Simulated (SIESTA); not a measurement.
TiPd under changes of volume

One of the cells (15.313 Å³/atom); the others are scaled copies at fixed shape and fractional positions:

```
CELL_PARAMETERS angstrom
2.81471 0.00000 0.00000
0.00000 2.81471 0.00000
0.00000 0.00000 3.86576
ATOMIC_POSITIONS crystal
Pd 0.50000 0.50000 0.50000
Ti 0.00000 0.00000 0.00000
```

The cell comes from a database or a generator and needn't be the stable form of this composition.

| Item | Value |
| --- | --- |
| Program | SIESTA 5.4.2 |
| Functional | LDA |
| Potentials or basis | PseudoDojo 0.4 standard (LDA files) |
| Basis | DZP (energy shift 0.003 Ry; two zetas on semicore shells) |
| Grid cutoff | 800 Ry |
| Energy shift | 0.003 Ry |
| k mesh | 9 × 9 × 7 |
| Occupations | fermi-dirac, width 0.05 eV |
| Spin | no spin polarisation |

| volume (Å³/atom) | energy over the lowest point (meV/atom) | pressure (GPa) |
| --- | --- | --- |
| 14.395 | 0.00 | 2.1 |
| 14.701 | 0.08 | -1.9 |
| 15.007 | 7.36 | -5.5 |
| 15.313 | 21.12 | -8.7 |
| 15.620 | ? | ? |
| 15.926 | 64.84 | -13.9 |
| 16.232 | 93.70 | -16.2 |

Question: What does the run at 15.620 Å³/atom give?

Answer: Energy over the lowest point 40.48 meV/atom; pressure -11.5 GPa.

Worked out: A Birch-Murnaghan fit of order 3 (a polynomial in V^(-2/3)) to the other rows has its minimum at 14.54 Å³/atom with B0 = V·E''(V) = 191 GPa and B' = 4.8 at fixed shape and positions, which overstates the stiffness. It gives 40.50 meV/atom at 15.620 Å³/atom, against the run's 40.48, and -dE/dV = -11.5 GPa, against -11.5.

Energies are extrapolated to zero smearing.

Caveats: the basis of atomic orbitals isn't converged, which shifts pressures, moduli and gaps.

Time and hardware: 7 timed runs behind this (LDA single point; inputs of 2 atoms) took 73 to 83 s of wall time each (median 77 s), on one thread of Arm Neoverse V2. Launch command of the longest: `siesta < TiPd.fdf > TiPd.out 2>&1`. The hosts were shared with other jobs, which can slow a run.
